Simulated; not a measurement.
**Density of states of SrSi2**

```cif
data_structure
_symmetry_space_group_name_H-M 'I4_1/amd:1'
_symmetry_Int_Tables_number 141
_cell_length_a 4.4380
_cell_length_b 4.4380
_cell_length_c 13.8300
_cell_angle_alpha 90.000
_cell_angle_beta 90.000
_cell_angle_gamma 90.000
_cell_volume 272.39
loop_
_atom_site_label
_atom_site_type_symbol
_atom_site_symmetry_multiplicity
_atom_site_Wyckoff_symbol
_atom_site_fract_x
_atom_site_fract_y
_atom_site_fract_z
_atom_site_occupancy
Sr1 Sr 4 a 0.00000 0.00000 0.00000 1
Si1 Si 8 e 0.00000 0.00000 0.41400 1
```

The runs use the primitive cell with vectors (-2.219, 2.219, 6.915), (2.219, -2.219, 6.915), (2.219, 2.219, -6.915) Å, to which the k mesh refers.

The cell is COD entry 1527358, as deposited and not checked against the literature; nothing was relaxed.

Method: DFT, PBE, all-electron LAPW, scalar-relativistic.

The runs use a Γ-centred 11×11×11 k mesh, Fermi–Dirac smearing of 0.08 eV, basis error target 1 meV/atom, no spin polarisation.

States per eV and cell, averaged over 0.6 eV, from -5.8 to 3.6 eV, with energies (bin centres) from the Fermi level; empty bins are left out. 

| E (eV) | total |
| --- | --- |
| -5.6 | 1.17 |
| -5.0 | 1.20 |
| -4.4 | 0.40 |
| -3.8 | 3.47 |
| -3.2 | 2.93 |
| -2.6 | 2.60 |
| -2.0 | 2.67 |
| -1.4 | 3.37 |
| -0.8 | 3.28 |
| -0.2 | 2.01 |
| 0.4 | 1.55 |
| 1.0 | 2.78 |
| 1.6 | 2.96 |
| 2.2 | 3.59 |
| 2.8 | 3.43 |
| 3.4 | 4.82 |

The run behind this (6 atoms in its input) took 1.8 min of wall time on 2 threads of Arm Neoverse V2. Launch command: `dft run input.yaml --threads 2 --pin off --max-ram 6144MiB --backend cpu --events-out ev --progress --plain --runs-dir out`. The host was shared, so the time is rough. The program was a development build.
